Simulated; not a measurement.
# GdCo3B2 (P6/mmm): zero-pressure volume and bulk modulus with revPBE + D3(BJ)

An exercise on one series of results from a longer session: the logs are not shown, and one member is left open.

Computed with an electronic-structure code (DFT revPBE + D3(BJ) with U = 6 eV on Gd 4f, scalar-relativistic, plane waves, PAW, unless a step's input says otherwise).

2 further runs of the same task are left out: 2 set aside as unsound or not needed.

## The structure to begin with

The structure is hexagonal, space group P6/mmm (No. 191). The conventional cell has a = 5.049 Å, b = 5.049 Å, c = 3.031 Å, α = 90.00°, β = 90.00°, γ = 120.00°. Gd (site symmetry 6/mmm) has 6 B at 2.91 Å and 12 Co at 2.94 Å and 2 Gd at 3.03 Å as nearest neighbours. Co (site symmetry mmm) has 4 B at 2.10 Å as nearest neighbours. B (site symmetry -6m2) has 6 Co at 2.10 Å and 3 Gd at 2.91 Å as nearest neighbours.

Structure file:

```cif
data_structure
_symmetry_space_group_name_H-M 'P 1'
_symmetry_Int_Tables_number 1
_cell_length_a 5.0486
_cell_length_b 5.0486
_cell_length_c 3.0314
_cell_angle_alpha 90.000
_cell_angle_beta 90.000
_cell_angle_gamma 120.000
_cell_volume 66.91
loop_
_atom_site_label
_atom_site_type_symbol
_atom_site_fract_x
_atom_site_fract_y
_atom_site_fract_z
_atom_site_occupancy
Gd1 Gd 0.00000 0.00000 0.00000 1
Co1 Co 0.50000 0.00000 0.50000 1
Co2 Co 0.50000 0.50000 0.50000 1
Co3 Co 0.00000 0.50000 0.50000 1
B1 B 0.33333 0.66667 0.00000 1
B2 B 0.66667 0.33333 0.00000 1
```

At PBE+U (U_eff = 6 eV on Gd 4f), an earlier run found -2.04 GPa for this cell of 11.152 Å³/atom (6×6×8 mesh), metallic, moments in the atoms' spheres Gd 7.06; Co -0.12 μB.

The first run:

Input file input.yaml:

```yaml
crystal:
  lattice:
    - [5.0486014147, 0.0, 0.0]
    - [-2.5243007074, 4.3722170787, 0.0]
    - [0.0, 0.0, 3.031447367]
  atoms:
    - { symbol: Gd, position: [0.0, 0.0, 0.0], spin: 7.76 }
    - { symbol: Co, position: [0.5, 0.0, 0.5], spin: -0.13 }
    - { symbol: Co, position: [0.5, 0.5, 0.5], spin: -0.13 }
    - { symbol: Co, position: [0.0, 0.5, 0.5], spin: -0.13 }
    - { symbol: B, position: [0.3333333333, 0.6666666667, 0.0] }
    - { symbol: B, position: [0.6666666667, 0.3333333333, 0.0] }
basis:
  ecutwfc: 420
  ecutrho_ratio: 4
kpoints:
  mp_grid: { grid: [6, 6, 8] }
hamiltonian:
  xc: revpbe
  dispersion: d3bj
  hubbard: { sites: [{ species: Gd, l: f, u_eff: 6.0 }] }
scf:
  occupations: { method: gaussian, width: 0.05 }
  lower_state_search: "off"
output:
  forces: true
  stress: true
  eigenvalues: true
  populations: true
magnetization:
  spin_polarized: true
relax:
  f_tol: 0.02
  max_steps: 40
  cell: { stress_tol: 0.2, fix: [volume] }
checkpoint:
  read: start.run
  write: ck
  compress: false
  write_wavefunctions: false
  write_every: 100000
```

start.run holds the state of a PBE+U run on this cell.

The run is started by

```
> dft run input.yaml --threads 8 --pin off --max-ram 12288MiB --backend cpu --events-out ev --progress --plain --runs-dir out
```

Among the steps run: At the given cell; Stepping to 10.398 Å³/atom; Stepping to 10.594 Å³/atom; Volume × 0.98 of the new zero; Volume × 1.02 of the new zero; Volume × 0.96 of the new zero; Volume × 1.04 of the new zero.

One of the session's tables, all rows but one given; the rest of the session is left out.

It belongs to the step «Energy and pressure against volume». 

| volume (Å³/atom) | energy (meV/atom) | pressure (GPa) |
| --- | --- | --- |
| 10.171 | 12.53 | 9.84 |
| 10.383 | ? | ? |
| 10.594 | 0.00 | 0.00 |
| 10.806 | 2.86 | -4.20 |
| 11.018 | 10.97 | -7.97 |

Estimate the missing values for volume (Å³/atom) = 10.383.

Worked estimate for «energy (meV/atom)». A straight line through the neighbours (10.171, 12.53) and (10.594, 0.00) gives 12.53 + (0.00 − 12.53) × (10.383 − 10.171) / (10.594 − 10.171) = 6.25; a parabola fitted to 3 rows on both sides gives 3.21.

**Answer.** energy (meV/atom): 3.02; pressure (GPa): 4.66. In «energy (meV/atom)» the line misses by +3.23 and the parabola by +0.19.

To keep in mind: Warnings in the runs' records: filled band counts differ across k points.

Cost: 8 of the runs behind this (inputs of 6 atoms) took 5.2 to 12 s of wall time each (median 9.1 s), on 8 threads of Arm Neoverse V2. Of these: PBE+U fixed-volume relaxation, 11 s. The hosts were shared, and the program was a development build.
